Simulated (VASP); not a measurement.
# AlN: how does this run end? (excitations by TDDFT)

AlN, F-43m (no. 216), 2 atoms in the cell. LDA, TDDFT by the Casida equation; PAW potentials Al_GW, N_GW (LDA set).

INCAR.step1:
```
SYSTEM = AlN
  PREC = Accurate
  ENCUT = 420
  ISMEAR = 0
  SIGMA = 0.02
  EDIFF = 1E-7
  LASPH = .True.
  KPAR = 4
  LWAVE = .True.
  LCHARG = .False.
  LOPTICS = .True.
  ALGO = Normal
  NBANDS = 16
  NEDOS = 2000
  CSHIFT = 0.1
  GGA = CA
```

INCAR.step2:
```
SYSTEM = AlN
  PREC = Accurate
  ENCUT = 420
  ISMEAR = 0
  SIGMA = 0.02
  EDIFF = 1E-7
  LASPH = .True.
  KPAR = 4
  LWAVE = .False.
  LCHARG = .False.
  ALGO = TDHF
  NBANDS = 16
  NBANDSO = 3
  NBANDSV = 4
  IBSE = 2
  NBSEEIG = 4
  LHARTREE = .True.
  LADDER = .False.
  LFXC = .True.
  ENCUTGW = 150
  GGA = CA
  PRECFOCK = Normal
  ANTIRES = 0
  OMEGAMAX = 0.5
  CSHIFT = 0.15
  NOMEGA = 1000
  ISTART = 1
```

KPOINTS:
```
Automatic mesh
0
Gamma
  6 6 6
  0 0 0
```

POSCAR:
```
AlN
1.0
    0.0000000000      2.1839935596      2.1839935596
    2.1839935596      0.0000000000      2.1839935596
    2.1839935596      2.1839935596      0.0000000000
Al N
1 1
Direct
    0.0000000000      0.0000000000      0.0000000000
    0.2500000000      0.2500000000      0.2500000000
```

Commands (each step's output is kept before the next begins):
```
cat potpaw_LDA.64/Al_GW/POTCAR potpaw_LDA.64/N_GW/POTCAR > POTCAR
cp INCAR.step1 INCAR
mpirun -np 4 vasp_std > vasp.out
cp INCAR.step2 INCAR
mpirun -np 4 vasp_std > vasp.out
```

## Answer

VASP stops with «The number of conduction band and valence band pairs is zero. This indicates that NBANDSV or NBANDSO are not properly set up. The VASP default is to set them to the number of occupied orbitals. Try to set them manually. It is also possible that OMEGAMAX is too small; please increase it».

Cause: pair energies cut below the gap. OMEGAMAX drops all pairs of filled and empty levels that lie further apart. Below the gap none is left.

Changes that mend it:
```
(step 2)
- OMEGAMAX = 0.5
+ OMEGAMAX = 25
```
